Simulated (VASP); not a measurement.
AlGaN2, 16 atoms in the cell. The typed cell holds 16 atoms: a = 6.078 Å, b = 6.078 Å, c = 6.384 Å, α = 105.22°, β = 105.22°, γ = 116.64°. The cell comes from a database or a generator and needn't be the stable form of this composition.

| Quantity | Value |
| --- | --- |
| Program | VASP 6.6.1 |
| Task | single point |
| Functional | PBE |
| Potentials or basis | VASP PAW PBE potentials, release 64 (Al, Ga_d, N) |
| Cutoff | 520 eV |
| k mesh | 2 × 2 × 2, shifted |
| Occupations | fermi-dirac, width 0.02 eV |
| Spin | no spin polarisation |
| Dipole correction | no |
| Further INCAR settings | LREAL = Auto; ALGO = Fast; EDIFF = 1e-07; NBANDS = 66 |

Potentials or basis: VASP PAW PBE potentials, release 64 (Al, Ga_d, N).

Launch:

```bash
$ cat potpaw_PBE.64/Al/POTCAR potpaw_PBE.64/Ga_d/POTCAR potpaw_PBE.64/N/POTCAR > POTCAR
$ mpirun -np 1 vasp_std > vasp.out
```

Hardware: 1 thread of AMD EPYC 9R45 96-Core Processor (Zen 5), on a shared host.

Question: Estimate the wall time of this run.

Answer: Wall time 110 s on 1 thread of AMD EPYC 9R45 96-Core Processor (Zen 5) (shared host), peak memory 0.31 GiB. Counts: scf iterations 26, k points 4.
